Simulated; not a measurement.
## AlAs: from supercell energies to defect levels (Se on the As site)

Computed with DFT PBE, scalar-relativistic, plane waves, PAW. Settings: 420 eV cutoff, 2×3×3 k-mesh, shifted by half a step, Gaussian smearing of 0.01 eV, collinear spin in charge 0 alone.

Host crystal, relaxed:

```cif
data_structure
_symmetry_space_group_name_H-M 'P 1'
_symmetry_Int_Tables_number 1
_cell_length_a 4.0417
_cell_length_b 4.0417
_cell_length_c 6.6412
_cell_angle_alpha 90.000
_cell_angle_beta 90.000
_cell_angle_gamma 120.000
_cell_volume 93.95
loop_
_atom_site_label
_atom_site_type_symbol
_atom_site_fract_x
_atom_site_fract_y
_atom_site_fract_z
_atom_site_occupancy
Al1 Al 0.33333 0.66667 0.00070 1
Al2 Al 0.66667 0.33333 0.50070 1
As1 As 0.33333 0.66667 0.37530 1
As2 As 0.66667 0.33333 0.87530 1
```

The Se on the As site was set at (0.333, 0.667, 0.375) of the host cell, in a supercell of 12 sites (282 Å³), relaxed at fixed cell in each charge q. The host's Kohn–Sham gap is 1.70 eV and its static dielectric constant 11.5 (mean). For each charge: the supercell's free energy over the neutral one with q electrons exchanged at the valence band top, F(q) − F(0) + qE_v; the image-charge term; and the term that aligns the potential far from the defect with the host's.

| q | F(q) − F(0) + qE_v (eV) | image charge (eV) | alignment (eV) |
| --- | --- | --- | --- |
| +1 | -1.783 | 0.273 | 0.036 |
| 0 | 0.000 | 0.000 | 0.000 |
| -1 | 1.976 | 0.273 | -0.114 |

**Question.** Add the terms and find the levels between neighbouring charges, ε(q/q′) = [A(q′) − A(q)]/(q − q′), with and without the two corrections.

**Answer.** A(q): -1.474 eV for +1, 0.000 eV for 0, 2.135 eV for -1.
```tsv
level	corrected (eV over E_v)	uncorrected (eV)
(+1/0)	1.47	1.78
(0/-1)	2.14	1.98
```

As a check, a point charge in a simple cubic cell of this volume has q²αe²/(2εL) = 0.271 q² eV (e² = 14.40 eV Å, α = 2.837, L = 6.56 Å); the shape of the real cell and the anisotropy of ε can change it somewhat. The term grows as q², so it pushes donor levels down and acceptor levels up. The program doubts the alignment for q = +1, -1, so levels beside it are uncertain by about that term.

**Question.** Which of these charges is lowest with the Fermi level at the valence band top, at mid-gap and at the conduction band bottom?

**Answer.** The line A(q) + qE_F that lies lowest gives the charge: +1 at E_F = 0.00 eV, +1 at E_F = 0.85 eV, 0 at E_F = 1.70 eV. (0/-1) falls outside this Kohn–Sham gap, so the change of charge isn't reached within it; the real gap is usually wider and may hold a localised level, while a level that comes from a carrier in the host's bands only marks the band edge and moves with it. In charge 0, -1 the cell has partly filled levels, from a carrier spread over the host's bands, a defect level that the small cell broadens into a band, or a degenerate defect level that the symmetric start can't split, so the levels beside it are doubtful. In charge -1 the extra carrier may sit in the host's bands, sampled away from their edge; a term of -0.37 eV would put the level beside it at that edge (it also undoes corrections that don't apply to a spread carrier) and isn't included above. Charges beyond those computed could lie lower near the band edges.

**Question.** The neutral defect forms at 0.60 eV with atoms taken from and returned to the elements. What are the formation energies at those three Fermi levels, and what share of sites would hold the defect at 1200 K with E_F at mid-gap, if the host still stood at that temperature?

**Answer.** E_f = E_f(0) + A(q) + qE_F = -0.88, -0.03, 0.60 eV. With E_f this low the dilute formula fails: the defect would form in large numbers and pin the Fermi level, or these chemical potentials lie outside the host's range of stability. Both elements stand at their elemental potentials, a limit that the host or competing compounds often put out of reach. The small cell and the narrow Kohn–Sham gap leave errors of tenths of an eV or more.

This wurtzite form isn't the usual stable structure of the compound.

Time and hardware: 7 of the runs behind this took 1.9 to 33 s of wall time each (median 13 s), on 1 to 4 threads of Arm Neoverse N1 (where recorded). Of these: PBE single point, 2.7 s on 4 threads; PBE relaxation (3 runs), 13 to 33 s each on 4 threads. Launch command of the longest: `dft run input.yaml --threads 4 --pin off --max-ram 8192MiB --backend cpu --events-out ev --progress --plain --runs-dir out`. The times give a sense of scale, and aren't a controlled comparison. Some machines were shared, and the program was a development build.
